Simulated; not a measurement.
Random displacements in Al2O3

These are results of DFT LDA, scalar-relativistic, plane waves, PAW, not measurements. The runs took a 420 eV cutoff, a Γ-centred 12×12×12 mesh and Gaussian smearing (0.05 eV). No spin polarisation. Energies are free energies at this smearing, counted from the undisturbed cell; pressure is positive in compression.

The starting cell (relaxed at this level; this form isn't the usual structure):

```
Al O
1.0
     1.49411    0.86262    5.71797
    -1.49411    0.86262    5.71797
     0.00000   -1.72524    5.71797
Al O
2 3
Cartesian
  0.0000 0.0000 13.8436
  0.0000 0.0000 5.2604
  0.0000 0.0000 16.6712
  0.0000 0.0000 7.1685
  0.0000 0.0000 3.3204
```

The atoms are displaced (Å, in the unstrained cell):

| atom | ux | uy | uz |
| --- | --- | --- | --- |
| Al1 | -0.209 | 0.073 | 0.132 |
| Al2 | 0.271 | -0.594 | 0.143 |
| O3 | -0.054 | 0.144 | -0.074 |
| O4 | -0.063 | 0.190 | -0.251 |
| O5 | 0.055 | 0.187 | 0.049 |

Strain (Voigt, engineering shear): (-0.0280, 0.0069, -0.0065, -0.0387, -0.0255, 0.0130).

(1) What are the energy change, the stress and the forces?

Results:

(1) ΔE = 4702.5 meV/atom; stress (xx, yy, zz, yz, xz, xy; compression positive) (51.75, 395.22, 33.61, 96.58, 23.38, 138.83) GPa; gap on the mesh 3.79 eV.
| atom | Fx (eV/Å) | Fy | Fz |
| --- | --- | --- | --- |
| Al1 | 2.73 | 1.43 | -2.40 |
| Al2 | 36.63 | 115.02 | 22.60 |
| O3 | -36.28 | -113.99 | -23.93 |
| O4 | 0.17 | -0.22 | 4.83 |
| O5 | -3.24 | -2.23 | -1.09 |

Cost: 1 run of about 0.99 core-minutes, on Oxide Virtual Turin-like Processor (Zen 5) (shared hosts).